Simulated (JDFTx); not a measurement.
# RbAu under changes of volume

One of the cells (35.098 Å³/atom); the others are scaled copies at fixed shape and fractional positions:

```
Au Rb
1.0
     4.12514    0.00000    0.00000
     0.00000    4.12514    0.00000
     0.00000    0.00000    4.12514
Au Rb
1 1
Cartesian
  0.0000 0.0000 0.0000
  2.0626 2.0626 2.0626
```

| Item | Value |
| --- | --- |
| Program | JDFTx 1.7.0 (patched build) |
| Functional | r2SCAN |
| Potentials or basis | SG15-PBE-1.2 with smoothed tails |
| Cutoff | 1088 eV |
| Density cutoff | 8708 eV |
| k mesh | 5 × 5 × 5 |
| Occupations | fermi-dirac, width 0.05 eV |
| Spin | no spin polarisation |

```tsv
volume (Å³/atom)	energy over the lowest point (meV/atom)	pressure (GPa)
32.345	?	?
33.722	0.00	0.1
34.410	0.19	-0.2
35.098	1.70	-0.5
35.786	4.40	-0.8
36.475	8.14	-1.0
```

Q: What does the run at 32.345 Å³/atom give?

A: Energy over the lowest point 4.33 meV/atom; pressure 0.9 GPa.

Worked out: A Birch-Murnaghan fit of order 3 (a polynomial in V^(-2/3)) to the other rows has its minimum at 33.97 Å³/atom with B0 = V·E''(V) = 16.5 GPa and B' = 5.0. It gives 4.32 meV/atom at 32.345 Å³/atom, against the run's 4.33, and -dE/dV = 0.9 GPa, against 0.9.

Energies are extrapolated to zero smearing.

Caveats: the potentials were made for another functional, which shifts forces and pressure.

Cost: 6 timed runs behind this (r2SCAN equation of state; inputs of 2 atoms) took 1.7 to 2.4 min of wall time each (median 1.8 min), on 2 threads of Intel Xeon 6975P-C (Granite Rapids). Launch command: `jdftx -c 2 -i RbAu.in -o RbAu.out`. The hosts were shared with other jobs, which can slow a run.
